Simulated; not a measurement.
CaGaSiH: moving Si off its site

CaGaSiH, P3m1, a = 4.091 Å, c = 4.763 Å (as given, not relaxed at this level: 0.1 GPa, forces to 0.03 eV/Å). The structure is a COD entry; whether it is the stable form wasn't checked. The program: PBE, PAW, 420 eV, Γ-centred 9×9×8 mesh on 4 atoms, Gaussian smearing 0.03 eV; no spin polarisation.

```
CELL_PARAMETERS angstrom
4.09110 0.00000 0.00000
-2.04555 3.54300 0.00000
0.00000 0.00000 4.76280
ATOMIC_POSITIONS crystal
Ca 0.33333 0.66667 0.00000
Ga 0.00000 0.00000 0.55680
Si 0.66667 0.33333 0.43370
H 0.00000 0.00000 0.92500
```

Atom 3 (Si) moves by x along the unit vector (0.000, 0.000, 1.000), with its periodic images; all else is held. y is the free energy of the cell over the start, F the force along the path summed over the moved atoms.

```tsv
x (Å)	y (meV)	F (eV/Å)
-0.200	?	?
-0.150	47.4	0.65
-0.100	20.5	0.42
-0.050	5.0	0.20
0.000	0.0	0.00
0.050	4.7	-0.19
0.100	18.2	-0.35
0.150	39.6	-0.50
0.200	67.8	-0.63
```

Fit y = c2 x² + c3 x³ + c4 x⁴ to the energies of the other rows, give the force constant, and predict energy and force of the missing row.

Least squares on the rows shown. y = 1940 x² − 1157 x³ − 344.2 x⁴. The force constant is 2 c2 = 3.88 eV/Å² (for all images moving together, not for a lone atom). The force −dy/dx at the missing row is 0.90 eV/Å (computed 0.90). At x = -0.200 the fit asked for gives 86.3 meV. The run gave 86.2 meV, so the fit is 0.1 meV too high, a small miss on the scale of the series.

Timing: 9 of the runs behind this (PBE single point; inputs of 4 atoms) took 9.4 to 9.8 s of wall time each (median 9.6 s), on one thread (processor not recorded). The program was a development build.
